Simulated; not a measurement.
# NbPd3 (I4/mmm): a series of runs

The runs below take NbPd3 through relaxation of cell and atoms, with PBEsol+D3(BJ)-ATM, PBEsol+D4.

Everything below comes from runs of the program. Logs are shortened: lines on timing, memory, paths and dates and some standing lists are left out, and cuts for length are marked.

### 1 The crystal as given

It takes space group I4/mmm (No. 139, tetragonal). Conventional cell: a = 3.870 Å, b = 3.870 Å, c = 7.960 Å, α = 90.00°, β = 90.00°, γ = 90.00°. Around Pd (site symmetry 4/mmm) lie 4 Nb at 2.74 Å and 8 Pd at 2.78 Å. Pd (site symmetry -4m2) has 8 Pd at 2.74 to 2.78 Å and 4 Nb at 2.78 Å as nearest neighbours. Nb (site symmetry 4/mmm) has 12 Pd at 2.74 to 2.78 Å as nearest neighbours.

### 2 Relaxation of cell and atoms, PBEsol+D3(BJ)-ATM

input.yaml reads:

```yaml
crystal:
  lattice:
    - [-1.935, 1.935, 3.98]
    - [1.935, -1.935, 3.98]
    - [1.935, 1.935, -3.98]
  atoms:
    - { symbol: Pd, position: [0.5, 0.5, 0.0] }
    - { symbol: Pd, position: [0.25, 0.75, 0.5] }
    - { symbol: Pd, position: [0.75, 0.25, 0.5] }
    - { symbol: Nb, position: [0.0, 0.0, 0.0] }
hamiltonian:
  xc: pbesol
  pseudopotentials: { kind: paw }
  dispersion: d3bjatm
kpoints:
  mp_grid: { grid: [10, 10, 10] }
scf:
  occupations: { method: fermi_dirac, width: 0.05 }
output:
  forces: true
  stress: true
  eigenvalues: true
relax:
  f_tol: 0.01
  max_steps: 40
  cell: { stress_tol: 0.05 }
```

Potentials or basis: built-in PAW.

Started as:

```bash
> dft run input.yaml --threads 2 --pin off --max-ram 5632MiB --backend cpu --events-out ev --progress --plain --runs-dir out
```

The program printed:

```text
Warning: RAYON_NUM_THREADS=2 ignored (pool sized by the plan → 2); use --threads N
Engine: dft, x86_64-unknown-linux-gnu
Pseudopotentials: kind: paw
Pseudopotential: Pd, paw, valence charge 18, recommended cutoff 420 eV (normal), Pd.paw
Pseudopotential: Nb, paw, valence charge 13, recommended cutoff 420 eV (normal), Nb.paw
Functional definition: PBEsol
  exchange = pbesol_x
  correlation = pbesol_c
Crystal: 4 atoms, lattice volume = 59.608 Å³
Basis set: ecut = 420 eV, 1177 PW (Γ), exchange–correlation on 72×72×72 points (8 copies of the dense FFT grid, shifted against one another)
Bands: 41, of which v1, the nominal top of the filled ones, is band 34 counted from 1 (33 counted from 0)
Symmetry: 16 space group operations
Space group: I4/mmm (ITA 139), of the structure as read, at distance tolerance 3.9e-5 Å
k-points: 102 of 1000
Non-local potential: Pd, projectors of the file, l = 0: 2, l = 1: 2, l = 2: 2, l = 3: 1
Non-local potential: Nb, projectors of the file, l = 0: 3, l = 1: 2, l = 2: 2, l = 3: 1
PAW form: soft (Blöchl's): semilocal exchange-correlation on the pseudo side does not see the compensation charge
PAW frozen core: Pd, regenerated for the run's functional, and the local potential with it (the file was generated under x = pbe(κ = 0.804, μ = 0.2195149727645171), c = pbe(β = 0.06672455060314922))
PAW frozen core: Nb, regenerated for the run's functional, and the local potential with it (the file was generated under x = pbe(κ = 0.804, μ = 0.2195149727645171), c = pbe(β = 0.06672455060314922))
PAW one-centre angular grid: Pd, 590 points (default); XC on 64 Gauss nodes
PAW one-centre angular grid: Nb, 590 points (default); XC on 64 Gauss nodes
Initial density: superposition of atomic densities (neutral atoms: chi_scale 0, normalization atom), corrected by the library's trained network
Initial wavefunctions: pseudopotential atomic-orbital guess
Functional: x = pbesol(κ = 0.804, μ = 0.12345679012345678), c = pbesol(β = 0.046)
SCF iter   1: F=—  HF=-25219.686392 eV  |F-HF|=—  |Δ(HF+E_count)|=         —  Δρ=1.11e-2  dr2=7.25e-2  ethr=1.77e-3  ⟨swp⟩=5.9  Hψ=15890  notcnv=0  defer=3
preconditioner: auto → Kerker (q_TF=auto, 2.782 Å⁻¹)  [metal: Δε(μ)=0.056 eV  Ē_g=6.831 eV  σ=0.050 eV  W_gap=0.25  n_scr=14 (ndim 8)  ℏωp=28.5 eV  f_vac=0.000  D(μ)=1.75/eV (n_scr^D=14)]
SCF iter   2: F=—  HF=-25219.673739 eV  |F-HF|=—  |Δ(HF+E_count)|=   1.27e-2  Δρ=4.20e-3  dr2=9.69e-3  ethr=1.08e-4  ⟨swp⟩=2.0  Hψ=5707  notcnv=0  defer=56
SCF iter   3: F=—  HF=-25219.671511 eV  |F-HF|=—  |Δ(HF+E_count)|=   2.23e-3  Δρ=9.56e-4  dr2=3.81e-4  ethr=1.45e-5  ⟨swp⟩=2.1  Hψ=4974  notcnv=0  defer=56
SCF iter   4: F=—  HF=-25219.671424 eV  |F-HF|=—  |Δ(HF+E_count)|=   8.66e-5  Δρ=1.84e-4  dr2=1.67e-5  ethr=5.68e-7  ⟨swp⟩=2.0  Hψ=5213  notcnv=0  defer=56
SCF iter   5: F=—  HF=-25219.671424 eV  |F-HF|=—  |Δ(HF+E_count)|=   3.97e-7  Δρ=3.90e-5  dr2=9.27e-7  ethr=2.50e-8  ⟨swp⟩=2.5  Hψ=6605  notcnv=0  defer=56
SCF iter   6: F=-25219.671423 eV  HF=-25219.671423 eV  |F-HF|=3.22e-8  |Δ(HF+E_count)|=   2.08e-7  Δρ=8.42e-6  dr2=4.93e-8  ethr=1.49e-10  ⟨swp⟩=7.2  Hψ=14941  notcnv=0
SCF 1 converged in 6 iterations: F = -25219.671423 eV  dr2 = 4.93e-8
relax step   1: F+E_penalty+E_count = -25219.67142340 eV  Δ(F+E_penalty+E_count) = +0.000e0 eV  max|allowed force component| = 2.082e-17 eV/Å  Δτ_max = 0.0000 Å  P = -4.522 GPa  Ω = 59.608 Å³  (6 SCF iters, dr2 threshold 1.00e-7 eV, accepted)
Crystal: 4 atoms, lattice volume = 56.928 Å³
Basis set: ecut = 420 eV, 1081 PW (Γ), exchange–correlation on 72×72×72 points (8 copies of the dense FFT grid, shifted against one another)
Initial density: handed on by an earlier stage of this run
Initial wavefunctions: those handed on with the density
iter 1 solved again at ethr=2.72e-4 eV; its pass at ethr=3.10e-3 eV (dr2=1.83e-1 eV) is discarded
SCF iter   1: F=—  HF=-25219.680264 eV  |F-HF|=—  |Δ(HF+E_count)|=         —  Δρ=1.26e-2  dr2=1.83e-1  ethr=2.72e-4  ⟨swp⟩=1.1  Hψ=19317  notcnv=0
preconditioner: auto → Kerker (q_TF=auto, 2.803 Å⁻¹)  [metal: Δε(μ)=0.041 eV  Ē_g=7.151 eV  σ=0.050 eV  W_gap=0.20  n_scr=14 (ndim 8)  ℏωp=29.1 eV  f_vac=0.000  D(μ)=1.75/eV (n_scr^D=14)]
SCF iter   2: F=—  HF=-25219.663450 eV  |F-HF|=—  |Δ(HF+E_count)|=   1.68e-2  Δρ=6.58e-3  dr2=5.42e-2  ethr=2.72e-4  ⟨swp⟩=2.0  Hψ=4488  notcnv=0
SCF iter   3: F=—  HF=-25219.655946 eV  |F-HF|=—  |Δ(HF+E_count)|=   7.50e-3  Δρ=1.08e-3  dr2=1.54e-3  ethr=8.09e-5  ⟨swp⟩=2.0  Hψ=4571  notcnv=0
SCF iter   4: F=—  HF=-25219.655754 eV  |F-HF|=—  |Δ(HF+E_count)|=   1.92e-4  Δρ=2.43e-4  dr2=2.76e-5  ethr=2.29e-6  ⟨swp⟩=1.9  Hψ=4549  notcnv=0
SCF iter   5: F=—  HF=-25219.655757 eV  |F-HF|=—  |Δ(HF+E_count)|=   3.56e-6  Δρ=4.99e-5  dr2=2.11e-6  ethr=4.11e-8  ⟨swp⟩=2.1  Hψ=7178  notcnv=0
SCF iter   6: F=-25219.655757 eV  HF=-25219.655757 eV  |F-HF|=4.74e-8  |Δ(HF+E_count)|=   3.96e-7  Δρ=1.02e-5  dr2=7.78e-8  ethr=5.97e-10  ⟨swp⟩=5.1  Hψ=15582  notcnv=0
SCF 2 converged in 6 iterations: F = -25219.655757 eV  dr2 = 7.78e-8
[... 37 lines left out ...]
iter 5 did not close the SCF: its close was put off for the readings that it lacked (scf_convergence_deferred on its scf_iter line)
SCF iter   5: F=-25219.687867 eV  HF=-25219.687867 eV  |F-HF|=0.00e0  |Δ(HF+E_count)|=  7.28e-12  Δρ=4.52e-8  dr2=8.47e-13  ethr=1.00e-12  ⟨swp⟩=1.0  Hψ=4182  notcnv=0
iter 6 did not close the SCF: its close was put off for the readings that it lacked (scf_convergence_deferred on its scf_iter line)
SCF iter   6: F=-25219.687867 eV  HF=-25219.687867 eV  |F-HF|=3.64e-12  |Δ(HF+E_count)|=  3.64e-12  Δρ=1.33e-8  dr2=1.02e-13  ethr=1.00e-12  ⟨swp⟩=1.0  Hψ=4182  notcnv=0
iter 7 did not close the SCF: its close was put off for the readings that it lacked (scf_convergence_deferred on its scf_iter line)
SCF iter   7: F=-25219.687867 eV  HF=-25219.687867 eV  |F-HF|=7.28e-12  |Δ(HF+E_count)|=  1.09e-11  Δρ=2.95e-9  dr2=4.22e-15  ethr=1.00e-12  ⟨swp⟩=1.0  Hψ=4182  notcnv=0
SCF iter   8: F=-25219.687867 eV  HF=-25219.687867 eV  |F-HF|=0.00e0  |Δ(HF+E_count)|=  7.28e-12  Δρ=4.30e-10  dr2=1.19e-16  ethr=1.00e-12  ⟨swp⟩=1.0  Hψ=8772  notcnv=0
SCF 5 converged in 8 iterations: F = -25219.687867 eV  dr2 = 1.19e-16
relax step   5: F+E_penalty+E_count = -25219.68786685 eV  Δ(F+E_penalty+E_count) = +3.426e-4 eV  max|allowed force component| = 2.429e-17 eV/Å  Δτ_max = 0.0000 Å  P = +0.017 GPa  Ω = 58.466 Å³  stress off target by 1.95e-2 GPa  SCF on the basis re-selected at this cell (its energy is not comparable with the rows above)  (8 SCF iters)
basis re-selected at this cell: Δ(F+E_penalty+E_count) = +3.426e-4 eV, ΔP = +0.007 GPa vs the last step (what re-selecting the basis moved, of the pressure what is left beyond the Pulay correction that the steps carried, after the strain that the cell walked since its last selection, with what the two solves' SCF thresholds leave and, on support functions, any second-order correction that the steps lacked; it is no measure of the basis error at this ecutwfc). This SCF's stress stands 1.95e-2 GPa from its target on what of the cell is left free (relax.cell.stress_tol is 5.00e-2 GPa) and its largest allowed force component is 2.43e-17 eV/Å (relax.f_tol is 1.00e-2 eV/Å): within both
SCF converged after 8 iterations
Free energy (F): -25219.687867 eV
Harris-Foulkes:  -25219.687867 eV  (|F-HF|=0.00e0)
Internal energy: -25219.673594 eV  (E = F + TS)
E sigma→0 (E₀):  -25219.680730 eV
Entropy (-TS):   -0.014273 eV (-3.568 meV/atom)
Fermi energy:    21.395892 eV
--- Per-component energies (eV) ---
  E_band       = -410.928744
  E_kinetic    = 1939.950920
  E_local      = -5933.482448  (includes V_loc(G=0)·N_el)
  E_nonlocal   = 773.451278
  E_hartree    = 2378.292949
  E_xc         = -681.717716
  E_vxc        = -851.574194  (∫ρ·V_xc dr)
  E_paw        = -14070.518959  (= ΣΔE_a)
  E_vpaw       = -1095.860818  (= ΣTr[D̂ρ^β])
  E_aug_tail   = 0.000620  (compensation charges beyond the density's cutoff)
  E_ewald      = -9624.318511
  E_disp       = -2.428008  (pairwise vdW)
  E_core_change = 1.096281  (= ΣΔE_core)
  E_smearing   = -0.014273  (= −TS)
  E_closure    = -0.000000  (closes the sum)
  Σ components = -25219.687867   (vs F -25219.687867, Δ=0.00e0)
--- Forces (eV/Å), atoms counted from 1 ---
  atom   1  Pd     0.00000000     0.00000000    -0.00000000
  atom   2  Pd    -0.00000000     0.00000000     0.00000000
  atom   3  Pd     0.00000000     0.00000000     0.00000000
  atom   4  Nb    -0.00000000     0.00000000     0.00000000
  max |Σ_I F_I| component: 7.63e-17 eV/Å
--- Stress (GPa, compression-positive) ---
        0.019509      -0.000000       0.000000
       -0.000000       0.019509       0.000000
        0.000000       0.000000       0.012137
  P = ⅓ Tr σ = 0.0171 GPa (0.171 kbar)
--- Band table (eV; the first three rows and the last of 102) ---
  k-point 0: bands = ["-63.4968", "-63.4434", "-63.4239", "-34.2151", "-29.3536", "-29.3001", "-29.3001", "-29.2845", "-29.2845", "-29.2405", "-29.0644", "-29.0644", "-28.9745", "-10.2880", "-10.2880", "-10.2751", "13.4057", "15.0418", "15.4071", "16.1490", "16.1583", "17.1704", "17.1704", "17.4020", "17.4020", "17.7780", "18.4730", "18.4730", "19.0118", "19.2333", "19.8537", "21.0299", "22.0447", "22.5468", "22.7851", "22.7851", "23.9285", "24.4632", "30.0030", "30.0030", "30.4661"]
  k-point 1: bands = ["-63.4942", "-63.4454", "-63.4245", "-34.2156", "-29.3505", "-29.3050", "-29.3019", "-29.2842", "-29.2770", "-29.2220", "-29.0875", "-29.0632", "-28.9759", "-10.2982", "-10.2911", "-10.2753", "13.6722", "15.2093", "15.5858", "16.3018", "16.3123", "16.9888", "17.2056", "17.3323", "17.4543", "17.8951", "18.3999", "18.4309", "19.0593", "19.2405", "19.7312", "20.7816", "21.5885", "22.0683", "22.2853", "22.7597", "23.8540", "25.3779", "29.4675", "29.5796", "29.6259"]
  k-point 2: bands = ["-63.4870", "-63.4508", "-63.4262", "-34.2162", "-29.3482", "-29.3371", "-29.3003", "-29.2852", "-29.2164", "-29.1946", "-29.1474", "-29.0604", "-28.9802", "-10.3188", "-10.2989", "-10.2756", "14.4027", "15.5687", "16.1578", "16.5348", "16.6501", "16.6981", "16.7407", "17.4286", "17.8165", "18.1442", "18.4567", "18.4790", "18.7478", "19.1892", "19.4267", "20.3926", "20.4949", "21.7085", "21.9126", "22.6494", "23.0490", "27.0050", "27.9947", "28.0887", "29.3482"]
  k-point 101: bands = ["-63.4864", "-63.4435", "-63.4344", "-34.2208", "-29.3698", "-29.3698", "-29.2817", "-29.2376", "-29.2023", "-29.2023", "-29.0768", "-29.0768", "-29.0402", "-10.2946", "-10.2832", "-10.2832", "14.8984", "15.1255", "15.4241", "15.4241", "15.5771", "15.6638", "16.3165", "16.6541", "18.5160", "18.9766", "18.9766", "19.2740", "19.8719", "19.8719", "19.9865", "20.2909", "21.0280", "23.0269", "23.3802", "23.5795", "23.5795", "24.3358", "24.4287", "24.4287", "32.3504"]
--- Relaxed structure (4 steps of the walk, 3 accepted, 1 SCFs on fresh bases) ---
  F+E_penalty+E_count = -25219.68786685 eV   max|allowed force component| = 2.429e-17 eV/Å   (the final SCF, on the basis selected at the relaxed cell)
  cell:  # Å, volume = 58.4662 Å³
    - [-1.923778163351506, 1.923778163351506, 3.94943556285523]
    - [1.923778163351506, -1.923778163351506, 3.94943556285523]
    - [1.923778163351506, 1.923778163351506, -3.94943556285523]
  atoms:
    - { symbol: Pd, position: [0.5, 0.5, 5.509599456623474e-36] }
    - { symbol: Pd, position: [0.25000000000000006, 0.75, 0.5] }
    - { symbol: Pd, position: [0.75, 0.25000000000000006, 0.5] }
    - { symbol: Nb, position: [-1.8494578772471522e-36, 5.006073775998075e-36, 2.967591681533269e-36] }
```

Run time: 10 s. Hardware: 2 threads of AMD EPYC 9R45 (Zen 5), shared host; peak memory 0.57 GiB.

Results:

```
Free energy                            : -25219.6879 eV
Relaxed volume                         : 14.62 Å³/atom
Relaxed cell                           : a = 4.796 Å, b = 4.796 Å, c = 4.796 Å, α = 132.70°, β = 132.70°, γ = 69.12°
Space group after relaxing (to 0.05 Å) : I4/mmm (No. 139)
Energy gained by relaxing              : 4.1 meV/atom
Ionic steps                            : 4
Pressure after relaxing                : 0.0 GPa
Band gap on the k mesh                 : none (metal or under the smearing width)
```

Step by step:
```
step  energy change (eV)  largest force (eV/Å)  volume (Å³)
   1              0.0000                0.0000        59.61
   2             -0.0167                0.0000        58.53
   3             -0.0168                0.0000        58.47
   4             -0.0164                0.0000        58.47
```

Final structure:
```cif
data_structure
_symmetry_space_group_name_H-M 'P 1'
_symmetry_Int_Tables_number 1
_cell_length_a 4.7958
_cell_length_b 4.7958
_cell_length_c 4.7958
_cell_angle_alpha 132.702
_cell_angle_beta 132.702
_cell_angle_gamma 69.123
_cell_volume 58.47
loop_
_atom_site_label
_atom_site_type_symbol
_atom_site_fract_x
_atom_site_fract_y
_atom_site_fract_z
_atom_site_occupancy
Pd1 Pd 0.50000 0.50000 0.00000 1
Pd2 Pd 0.25000 0.75000 0.50000 1
Pd3 Pd 0.75000 0.25000 0.50000 1
Nb1 Nb 0.00000 0.00000 0.00000 1
```

Caveat: the plane-wave basis is chosen anew once the cell has moved, so the energies of steps on either side of that aren't comparable; pairwise dispersion overbinds metals, which lowers pressure and volume; the PAW data sets come from PBE, with cores solved anew for the run's functional, which leaves a small shift of forces and pressure.

### 3 Relaxation of cell and atoms, PBEsol+D4

input.yaml, as its differences from that of step 2:

```diff
@@ -13,3 +13,3 @@
   pseudopotentials: { kind: paw }
-  dispersion: d3bjatm
+  dispersion: d4
 kpoints:
@@ -22,2 +22,6 @@
   eigenvalues: true
+  write_density: true
+  write_potential: true
+  elf: true
+  volumetric_format: npy
 relax:
```

Potentials or basis: built-in PAW.

Started as:

```bash
> dft run input.yaml --threads 2 --pin off --max-ram 5632MiB --backend cpu --events-out ev --progress --plain --runs-dir out
```

Run time: 11 s. Hardware: 2 threads of AMD EPYC 9R45 (Zen 5), shared host; peak memory 0.58 GiB.

Results (log left out):

* Free energy: -25218.3654 eV
* Relaxed volume: 14.80 Å³/atom
* Relaxed cell: a = 4.815 Å, b = 4.815 Å, c = 4.815 Å, α = 132.70°, β = 132.70°, γ = 69.12°
* Space group after relaxing (to 0.05 Å): I4/mmm (No. 139)
* Energy gained by relaxing: 0.6 meV/atom
* Ionic steps: 4
* Pressure after relaxing: 0.0 GPa
* Band gap on the k mesh: none (metal or under the smearing width)

The path:
```tsv
step	energy change (eV)	largest force (eV/Å)	volume (Å³)
1	0.0000	0.0000	59.61
2	-0.0024	0.0000	59.19
3	-0.0024	0.0000	59.18
4	-0.0023	0.0000	59.18
```

Final structure:
```
Pd Nb
1.0
    -1.93159    1.93159    3.96544
     1.93159   -1.93159    3.96544
     1.93159    1.93159   -3.96544
Pd Nb
3 1
Direct
  0.50000 0.50000 0.00000
  0.25000 0.75000 0.50000
  0.75000 0.25000 0.50000
  0.00000 0.00000 0.00000
```

Levels at points of the mesh, in eV from the Fermi level:
| k point | band 30 | band 31 | band 32 | band 33 | band 34 | band 35 | band 36 | band 37 |
| --- | --- | --- | --- | --- | --- | --- | --- | --- |
| (0.00, 0.00, 0.00) | -2.13 | -1.52 | -0.37 | 0.64 | 1.13 | 1.36 | 1.36 | 2.52 |
| (0.00, 0.00, -0.50) | -2.14 | -1.81 | -1.15 | 0.37 | 0.58 | 0.86 | 1.28 | 1.67 |
| (0.00, -0.50, 0.00) | -2.31 | -2.22 | -1.21 | -1.14 | -0.50 | -0.13 | 0.99 | 1.72 |
| (-0.50, -0.50, -0.50) | -1.50 | -1.39 | -1.10 | -0.37 | 1.60 | 1.95 | 2.15 | 2.15 |

Caveat: the plane-wave basis is chosen anew once the cell has moved, so the energies of steps on either side of that aren't comparable; pairwise dispersion overbinds metals, which lowers pressure and volume; the PAW data sets come from PBE, with cores solved anew for the run's functional, which leaves a small shift of forces and pressure.
